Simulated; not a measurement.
# CuCl: the cost of one run

Program: an electronic-structure code. Level of theory: DFT LDA, scalar-relativistic. These are calculated values, not measurements.

## Step 1: The structure to begin with

The structure is cubic, space group F-43m (No. 216). The conventional cell has a = 5.420 Å, b = 5.420 Å, c = 5.420 Å, α = 90.00°, β = 90.00°, γ = 90.00°. Cu (site symmetry -43m) has 4 Cl at 2.35 Å as nearest neighbours. Cl (site symmetry -43m) is surrounded by 4 Cu at 2.35 Å.

Structure file:

```cif
data_structure
_symmetry_space_group_name_H-M 'P 1'
_symmetry_Int_Tables_number 1
_cell_length_a 3.8327
_cell_length_b 3.8327
_cell_length_c 3.8327
_cell_angle_alpha 60.000
_cell_angle_beta 60.000
_cell_angle_gamma 60.000
_cell_volume 39.81
loop_
_atom_site_label
_atom_site_type_symbol
_atom_site_fract_x
_atom_site_fract_y
_atom_site_fract_z
_atom_site_occupancy
Cu1 Cu 0.00000 0.00000 0.00000 1
Cl1 Cl 0.75000 0.75000 0.75000 1
```

Atoms are numbered in the order of the input: Cu1, Cl2.

## Step 2: After the deformation

Space group F-43m before, I-4m2 after.

## Step 3: All-electron LAPW

Contents of input.yaml:

```yaml
crystal:
  lattice:
    - [0.0, 2.7101, 2.655898]
    - [2.7101, 0.0, 2.655898]
    - [2.7101, 2.7101, 0.0]
  atoms:
    - { symbol: Cu, position: [0.0, 0.0, 0.0] }
    - { symbol: Cl, position: [0.75, 0.75, 0.75] }
kpoints:
  mp_grid: { grid: [13, 13, 13] }
  band_path:
    path:
      - [0.0, 0.0, 0.0]
      - [0.0, 0.5, 0.5]
      - [0.25, 0.75, 0.5]
      - [0.0, 0.5, 0.0]
      - [0.0, 0.0, 0.0]
      - [0.5, 0.5, 0.0]
      - [0.3801541025, 0.6198458975, 0.0]
      - [-0.3801541025, 0.3801541025, 0.0]
      - [0.0, 0.0, 0.0]
    npoints: 5
scf:
  occupations: { method: fermi_dirac, width: 0.05 }
hamiltonian:
  xc: lda
  pseudopotentials: { kind: all_electron, lapw: { basis_error: 0.00025 } }
output:
  forces: true
  stress: true
  eigenvalues: true
```

On the command line:

```
$ dft run input.yaml --threads 1 --pin off --max-ram 3072MiB --backend cpu --events-out ev --progress --plain --runs-dir out
```

What time and memory should one allow on 1 thread of Intel Xeon 6975P-C (Granite Rapids), shared host?

About 38 s, with a peak of 0.69 GiB.
